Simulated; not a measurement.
**Stress against strain in CdF₂**

```yaml
crystal:
  lattice:
    - [0.00000, 2.69400, 2.69400]
    - [2.69400, 0.00000, 2.69400]
    - [2.69400, 2.69400, 0.00000]
  atoms:
    - { symbol: Cd, position: [0.00000, 0.00000, 0.00000] }
    - { symbol: F, position: [0.25000, 0.25000, 0.25000] }
    - { symbol: F, position: [0.75000, 0.75000, 0.75000] }
```

Atoms are numbered in the order listed.

The geometry is COD entry 9009006, unchecked; take it as a test cell.

Method: DFT, LDA, all-electron LAPW, scalar-relativistic.

Settings: a Γ-centred 8×8×8 k mesh, Fermi–Dirac smearing of 0.02 eV, basis error target 1 meV/atom, no spin polarisation.

The strain is applied along the Cartesian axes of the cell as listed (the other components stay zero). Fractional coordinates are held (clamped ions).

σ is the change of stress from the unstrained cell, whose pressure is -5.67 GPa (positive in compression); in σ tension is positive, so slopes are stress–strain coefficients at that pressure.

Only quantities that a quadratic follows smoothly over the whole series are listed; rougher ones are left out.

| εzz | σzz (GPa) | σxx (GPa) |
| --- | --- | --- |
| -0.0200 | -3.65 | -1.32 |
| 0.0000 | 0.00 | 0.00 |
| 0.0100 | 1.70 | 0.59 |
| 0.0200 | 3.33 | 1.12 |

Problem. Fit the series and read off the stiffness at zero strain.

Solution. Least-squares fits y = p0 + p1 x + p2 x² to the rows give σzz (GPa): p1 = 174, p2 = -400; σxx (GPa): p1 = 61, p2 = -250. So C11 = 174 GPa and C12 = 61 GPa, which gives B = (C11 + 2 C12)/3 = 99 GPa.

Problem. One run, at εzz = -0.0100, is withheld. Predict its row.

Solution. The fits give -1.79, -0.63; the run gave -1.78, -0.63.

Timing: 5 timed runs behind this (inputs of 3 atoms) took 17 to 25 s of wall time each (median 25 s), on one thread of Arm Neoverse V1 or Arm Neoverse V2. Launch command: `dft run input.yaml --threads 1 --pin off --max-ram 4096MiB --backend cpu --events-out ev --progress --plain --runs-dir out`. The hosts were shared, so the times are rough. The program was a development build.
